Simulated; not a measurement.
A plane-wave DFT run (scalar-relativistic PAW potentials unless the input names others): input and command.

```yaml
crystal:
  lattice:
    - [0.0, -2.02398, -2.02398]
    - [-2.02398, 0.0, -2.02398]
    - [2.02398, 2.02398, -4.04796]
  atoms:
    - { symbol: Al, position: [0.5, 0.5, 0.5] }
    - { symbol: Al, position: [0.0, 0.0, 0.0] }
basis:
  ecutwfc: 420
kpoints:
  mp_grid: { grid: [18, 18, 20] }
hamiltonian:
  xc: pbesol
scf:
  occupations: { method: gaussian, width: 0.15 }
  mixing: { algorithm: anderson, beta: 0.001, ndim: 1 }
  max_iter: 60
output:
  forces: true
  eigenvalues: true
  stress: true
```

```bash
dft run input.yaml --threads 2 --pin off --max-ram 5120MiB --backend cpu --events-out ev --progress --plain --runs-dir out
```

Abridged log:
```
Warning: crystal.symmetry: narrowed to the stabiliser of the k-point mesh — unitary ops 24 → 8; excluded 16 operations that carry a point of the 18×18×20 mesh (shift [0, 0, 0]) off the mesh (the run samples exactly the mesh kpoints.mp_grid names, as under crystal.symmetry.detect: false, and its converged state has the mesh's symmetry, not the crystal's; ε∞, the Born charges and the force constants of a linear response (`dielectric:` by the response, `phonons.method: dfpt`) are averaged over those of the crystal's operations that the state keeps within a tolerance, where `mesh_tensors`, `unaver ...
Basis set: ecut = 420 eV, 663 PW (Γ), exchange–correlation on 40×40×72 points (8 copies of the dense FFT grid, shifted against one another)
Bands: 7, of which v1, the nominal top of the filled ones, is band 3 counted from 1 (2 counted from 0)
Symmetry: 8 space group operations
k-points: 1721 of 6480
SCF iter   1: F=—  HF=-1049.094323 eV  |F-HF|=—  |Δ(HF+E_count)|=         —  Δρ=6.60e-4  dr2=5.64e-5  ethr=1.77e-3  ⟨swp⟩=5.0  Hψ=95185  notcnv=0
SCF iter   2: F=—  HF=-1049.094383 eV  |F-HF|=—  |Δ(HF+E_count)|=   5.96e-5  Δρ=6.52e-4  dr2=5.38e-5  ethr=9.40e-7  ⟨swp⟩=1.7  Hψ=27950  notcnv=0
SCF iter   3: F=—  HF=-1049.094383 eV  |F-HF|=—  |Δ(HF+E_count)|=   1.07e-7  Δρ=6.51e-4  dr2=5.36e-5  ethr=8.96e-7  ⟨swp⟩=1.0  Hψ=11776  notcnv=0
SCF iter   4: F=—  HF=-1049.094383 eV  |F-HF|=—  |Δ(HF+E_count)|=   8.55e-8  Δρ=6.51e-4  dr2=5.36e-5  ethr=8.94e-7  ⟨swp⟩=1.0  Hψ=11776  notcnv=0
SCF iter   5: F=—  HF=-1049.094383 eV  |F-HF|=—  |Δ(HF+E_count)|=   8.45e-8  Δρ=6.50e-4  dr2=5.35e-5  ethr=8.93e-7  ⟨swp⟩=1.0  Hψ=11776  notcnv=0
SCF iter   6: F=—  HF=-1049.094383 eV  |F-HF|=—  |Δ(HF+E_count)|=   8.43e-8  Δρ=6.50e-4  dr2=5.34e-5  ethr=8.91e-7  ⟨swp⟩=1.0  Hψ=11782  notcnv=0
SCF iter   7: F=—  HF=-1049.094383 eV  |F-HF|=—  |Δ(HF+E_count)|=   8.42e-8  Δρ=6.49e-4  dr2=5.33e-5  ethr=8.90e-7  ⟨swp⟩=1.0  Hψ=11776  notcnv=0
SCF iter   8: F=—  HF=-1049.094383 eV  |F-HF|=—  |Δ(HF+E_count)|=   8.40e-8  Δρ=6.49e-4  dr2=5.32e-5  ethr=8.88e-7  ⟨swp⟩=1.0  Hψ=11776  notcnv=0
   ...
SCF iter  26: F=—  HF=-1049.094385 eV  |F-HF|=—  |Δ(HF+E_count)|=   8.12e-8  Δρ=6.39e-4  dr2=5.17e-5  ethr=8.64e-7  ⟨swp⟩=1.0  Hψ=11776  notcnv=0
SCF iter  27: F=—  HF=-1049.094385 eV  |F-HF|=—  |Δ(HF+E_count)|=   8.11e-8  Δρ=6.38e-4  dr2=5.17e-5  ethr=8.62e-7  ⟨swp⟩=1.0  Hψ=11776  notcnv=0
SCF iter  28: F=—  HF=-1049.094385 eV  |F-HF|=—  |Δ(HF+E_count)|=   8.09e-8  Δρ=6.38e-4  dr2=5.16e-5  ethr=8.61e-7  ⟨swp⟩=1.0  Hψ=11776  notcnv=0
SCF iter  29: F=—  HF=-1049.094385 eV  |F-HF|=—  |Δ(HF+E_count)|=   8.08e-8  Δρ=6.37e-4  dr2=5.15e-5  ethr=8.60e-7  ⟨swp⟩=1.0  Hψ=11776  notcnv=0
SCF iter  30: F=—  HF=-1049.094385 eV  |F-HF|=—  |Δ(HF+E_count)|=   8.06e-8  Δρ=6.37e-4  dr2=5.14e-5  ethr=8.58e-7  ⟨swp⟩=1.0  Hψ=11776  notcnv=0
SCF iter  31: F=—  HF=-1049.094385 eV  |F-HF|=—  |Δ(HF+E_count)|=   8.05e-8  Δρ=6.36e-4  dr2=5.13e-5  ethr=8.57e-7  ⟨swp⟩=1.4  Hψ=32559  notcnv=0
Mixer restart at iter 31: flushing history
iteration 31: the SCF's residuals had fallen too slowly under its mixing. It goes on by minimising its free energy, and can end on another state than longer mixing would; under `scf.algorithm: density_mixing` no SCF does so, but by `scf.convergence.dm_fallback`
SCF iter  32: F=-1049.094428 eV  HF=-1049.094428 eV  |F-HF|=5.65e-9  |Δ(HF+E_count)|=   4.25e-5  Δρ=1.16e-5  dr2=2.68e-8  ethr=1.67e-9  ⟨swp⟩=4.2  Hψ=114498  notcnv=0
SCF iter  33: F=-1049.094428 eV  HF=-1049.094428 eV  |F-HF|=5.66e-9  |Δ(HF+E_count)|=  3.41e-12  Δρ=1.16e-5  dr2=2.68e-8  ethr=4.46e-10  ⟨swp⟩=2.7  Hψ=66422  notcnv=0
SCF 1 converged in 33 iterations: F = -1049.094428 eV  dr2 = 2.68e-8
SCF converged after 33 iterations
Free energy (F): -1049.094428 eV
Harris-Foulkes:  -1049.094428 eV  (|F-HF|=5.66e-9)
Internal energy: -1049.084430 eV  (E = F + TS)
E sigma→0 (E₀):  -1049.089429 eV
Entropy (-TS):   -0.009998 eV (-4.999 meV/atom)
Fermi energy:    7.819618 eV
--- Forces (eV/Å), atoms counted from 1 ---
  atom   1  Al     0.00000000     0.00000000     0.00000000
  atom   2  Al     0.00000000     0.00000000     0.00000000
--- Stress (GPa, compression-positive) ---
       -1.897258      -0.136809       0.177805
       -0.136809      -1.897258       0.177805
        0.177805       0.177805      -1.957633
  P = ⅓ Tr σ = -1.9174 GPa (-19.174 kbar)
```

One setting here is unusual or wrong in general: mixing far too weak (scf.mixing: not typed → {"algorithm": "anderson", "beta": 0.001, "ndim": 1}). For this cell it did little harm to the result: the run converged in 33 SCF iterations (reference: 6) with an energy at zero smearing within 0.01 meV/atom of the reference's, pressure -1.92 GPa, largest force 0.000 eV/Å, no gap on the mesh. The program drops the symmetry operations that the mesh breaks, which leaves more k-points to solve, 1721 here. A reference run from the same start on usual settings converged with pressure -1.92 GPa, largest force 0.000 eV/Å, no gap on the mesh.

It took 49 s on 2 threads of Arm Neoverse V1, on a shared host, peak memory 1 GiB.